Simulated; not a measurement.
input.yaml

```yaml
crystal:
  lattice:
    - [3.1531947554, 0.0, 0.0]
    - [0.0, 3.1531947554, 0.0]
    - [0.0, 0.0, 3.1531947554]
  atoms:
    - { symbol: Mg, position: [0.0, 0.0, 0.0] }
    - { symbol: Rh, position: [0.5, 0.5, 0.5] }
basis:
  ecutwfc: 420
kpoints:
  mp_grid: { grid: [14, 14, 14] }
hamiltonian:
  xc: pbe
scf:
  occupations: { method: gaussian, width: 0.1 }
output:
  forces: true
  stress: true
  eigenvalues: true
```

Command:
```bash
dft run input.yaml --threads 1 --pin off --max-ram 2560MiB --backend cpu --events-out ev --progress --plain --runs-dir out
```

The calculation used DFT PBE, scalar-relativistic, plane waves, PAW.

Part of what the program printed, abridged:

```
Pseudopotentials: kind: paw
Pseudopotential: Mg, paw, valence charge 10, recommended cutoff 420 eV (normal)
Pseudopotential: Rh, paw, valence charge 17, recommended cutoff 420 eV (normal)
Functional definition: PBE
Crystal: 2 atoms, lattice volume = 31.351 Å³
Basis set: ecut = 420 eV, 619 PW (Γ), exchange–correlation on 48×48×48 points (8 copies of the dense FFT grid, shifted against one another)
Bands: 18, of which v1, the nominal top of the filled ones, is band 14 counted from 1 (13 counted from 0)
Symmetry: 48 space group operations
Space group: Pm-3m (ITA 221), of the structure as read, at distance tolerance 3.2e-5 Å
k-points: 120 of 2744
Initial density: superposition of atomic densities (neutral atoms: chi_scale 0, normalization atom), corrected by the library's trained network
Initial wavefunctions: pseudopotential atomic-orbital guess
Functional: x = pbe(κ = 0.804, μ = 0.21951497), c = pbe(β = 0.06672455)
SCF iter   1: F=—  HF=-8327.558050 eV  |F-HF|=—  |Δ(HF+E_count)|=         —  Δρ=3.46e-3  dr2=4.71e-3  ethr=1.77e-3  ⟨swp⟩=4.9  Hψ=9374  notcnv=0
SCF iter   2: F=—  HF=-8327.559067 eV  |F-HF|=—  |Δ(HF+E_count)|=   1.02e-3  Δρ=2.39e-3  dr2=2.61e-3  ethr=1.74e-5  ⟨swp⟩=2.0  Hψ=3633  notcnv=0
SCF iter   3: F=—  HF=-8327.558615 eV  |F-HF|=—  |Δ(HF+E_count)|=   4.52e-4  Δρ=5.47e-4  dr2=1.78e-4  ethr=9.68e-6  ⟨swp⟩=1.2  Hψ=2163  notcnv=0
SCF iter   4: F=—  HF=-8327.558587 eV  |F-HF|=—  |Δ(HF+E_count)|=   2.79e-5  Δρ=2.27e-4  dr2=2.71e-5  ethr=6.58e-7  ⟨swp⟩=2.0  Hψ=2702  notcnv=0
SCF iter   5: F=—  HF=-8327.558571 eV  |F-HF|=—  |Δ(HF+E_count)|=   1.62e-5  Δρ=4.52e-5  dr2=1.07e-6  ethr=1.01e-7  ⟨swp⟩=1.3  Hψ=2197  notcnv=0
SCF iter   6: F=-8327.558570 eV  HF=-8327.558570 eV  |F-HF|=2.40e-8  |Δ(HF+E_count)|=   2.33e-7  Δρ=7.69e-6  dr2=2.69e-8  ethr=3.70e-10  ⟨swp⟩=4.2  Hψ=7984  notcnv=0
SCF 1 converged in 6 iterations: F = -8327.558570 eV  dr2 = 2.69e-8
SCF converged after 6 iterations
Free energy (F): -8327.558570 eV
Harris-Foulkes:  -8327.558570 eV  (|F-HF|=2.40e-8)
Internal energy: -8327.552197 eV  (E = F + TS)
E sigma→0 (E₀):  -8327.555384 eV
Entropy (-TS):   -0.006374 eV (-3.187 meV/atom)
Fermi energy:    13.001886 eV
--- Per-component energies (eV) ---
  E_band       = -487.359426
  E_kinetic    = 651.919895
  E_local      = -3340.793103  (includes V_loc(G=0)·N_el)
  E_nonlocal   = 452.810088
  E_hartree    = 1182.690528
  E_xc         = -251.179976
  E_vxc        = -316.266346  (∫ρ·V_xc dr)
  E_paw        = -3880.283727  (= ΣΔE_a)
  E_vpaw       = -300.418867  (= ΣTr[D̂ρ^β])
  E_aug_tail   = 0.000876  (compensation charges beyond the density's cutoff)
  E_ewald      = -3142.716777
  E_smearing   = -0.006374  (= −TS)
--- Forces (eV/Å), atoms counted from 1 ---
  atom   1  Mg     0.00000000     0.00000000     0.00000000
  atom   2  Rh     0.00000000     0.00000000     0.00000000
--- Stress (GPa, compression-positive) ---
       -3.210164       0.000000       0.000000
        0.000000      -3.210164       0.000000
        0.000000       0.000000      -3.210164
  P = ⅓ Tr σ = -3.2102 GPa (-32.102 kbar)
--- Band table (eV; the first three rows and the last of 120) ---
  k-point 0: bands = ["-64.1700", "-61.1061", "-32.0650", "-32.0650", "-32.0650", "-27.8522", "-27.8522", "-27.8522", "6.2870", "10.3671", "10.3671", "12.8403", "12.8403", "12.8403", "21.0640", "21.0640", "21.0640", "24.1427"]
  k-point 1: bands = ["-64.1697", "-61.1060", "-32.0686", "-32.0646", "-32.0646", "-27.8533", "-27.8522", "-27.8522", "6.3741", "10.3880", "10.4052", "12.7837", "12.7837", "12.8465", "20.3908", "21.1923", "21.1923", "24.0396"]
  k-point 2: bands = ["-64.1691", "-61.1059", "-32.0788", "-32.0635", "-32.0635", "-27.8567", "-27.8523", "-27.8523", "6.6307", "10.4477", "10.5099", "12.6316", "12.6316", "12.8639", "19.0951", "21.5575", "21.5575", "23.7549"]
  k-point 119: bands = ["-64.1565", "-61.1028", "-32.1234", "-32.1234", "-32.1234", "-27.8720", "-27.8720", "-27.8720", "10.1335", "10.1335", "10.1335", "13.7164", "13.7164", "17.5250", "17.5250", "17.5250", "20.1000", "21.7357"]
```

Self-consistency was reached.

Time and hardware: the PBE single point behind this (2 atoms in its input) took 2.6 s on one thread (processor not recorded). The program was a development build.
